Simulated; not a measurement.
Input and command of a plane-wave DFT calculation:

```yaml
crystal:
  lattice:
    - [6.2014901218, 0.0, 0.0]
    - [0.0, 6.2014901218, 0.0]
    - [0.0, 0.0, 23.4180157186]
  atoms:
    - { symbol: Ta, position: [0.5, 0.5, 0.3416173298] }
    - { symbol: Ta, position: [0.5, 0.0, 0.3416173298] }
    - { symbol: Ta, position: [0.0, 0.5, 0.3416173298] }
    - { symbol: Ta, position: [0.0, 0.0, 0.3416173298] }
    - { symbol: "N", position: [0.25, 0.25, 0.3416173298] }
    - { symbol: "N", position: [0.25, 0.75, 0.3416173298] }
    - { symbol: "N", position: [0.75, 0.25, 0.3416173298] }
    - { symbol: "N", position: [0.75, 0.75, 0.3416173298] }
    - { symbol: Ta, position: [0.75, 0.75, 0.4382151147] }
    - { symbol: Ta, position: [0.75, 0.25, 0.4382151147] }
    - { symbol: Ta, position: [0.25, 0.75, 0.4382151147] }
    - { symbol: Ta, position: [0.25, 0.25, 0.4382151147] }
    - { symbol: "N", position: [0.5, 0.5, 0.4336488449] }
    - { symbol: "N", position: [0.5, 0.0, 0.4336488449] }
    - { symbol: "N", position: [0.0, 0.5, 0.4336488449] }
    - { symbol: "N", position: [0.0, 0.0, 0.4336488449] }
    - { symbol: Ta, position: [0.0, 0.0, 0.5257498693] }
    - { symbol: Ta, position: [0.0, 0.5, 0.5257498693] }
    - { symbol: Ta, position: [0.5, 0.0, 0.5257498693] }
    - { symbol: Ta, position: [0.5, 0.5, 0.5257498693] }
    - { symbol: "N", position: [0.75, 0.75, 0.5391690018] }
    - { symbol: "N", position: [0.75, 0.25, 0.5391690018] }
    - { symbol: "N", position: [0.25, 0.75, 0.5391690018] }
    - { symbol: "N", position: [0.25, 0.25, 0.5391690018] }
    - { symbol: S, position: [0.0964133654, 0.2368808857, 0.6806370083] }
    - { symbol: H, position: [-0.0144133608, 0.0684404518, 0.6530556791] }
    - { symbol: H, position: [0.25, 0.25, 0.6365299408] }
basis:
  ecutwfc: 420
kpoints:
  mp_grid: { grid: [3, 3, 1] }
hamiltonian:
  xc: pbe
  dispersion: d3bj
scf:
  occupations: { method: gaussian, width: 0.1 }
output:
  forces: true
  eigenvalues: true
  write_density: true
  write_potential: true
  elf: true
  volumetric_format: npy
relax:
  adjacent_minimum: "off"
  f_tol: 0.04
  max_steps: 100
  constraints: [{ sites: [0, 1, 2, 3, 4, 5, 6, 7] }]
efield:
  axis: 3
  dipole_correction: true
  ramp_width: 0.04
```

```bash
dft run input.yaml --threads 4 --pin off --max-ram 10240MiB --backend cpu --events-out ev --progress --plain --runs-dir out
```

Processor: Arm Neoverse V2, 4 threads, on a host shared with other jobs.

Question: Estimate time, memory and problem size.

Answer: About 9.9 min on 4 threads of Arm Neoverse V2, with other jobs on the host, peak memory 2.6 GiB. It solves 139 bands at 5 k points (the mesh reduced by symmetry) with about 17619 plane waves, in 143 SCF iterations over 23 ionic steps.
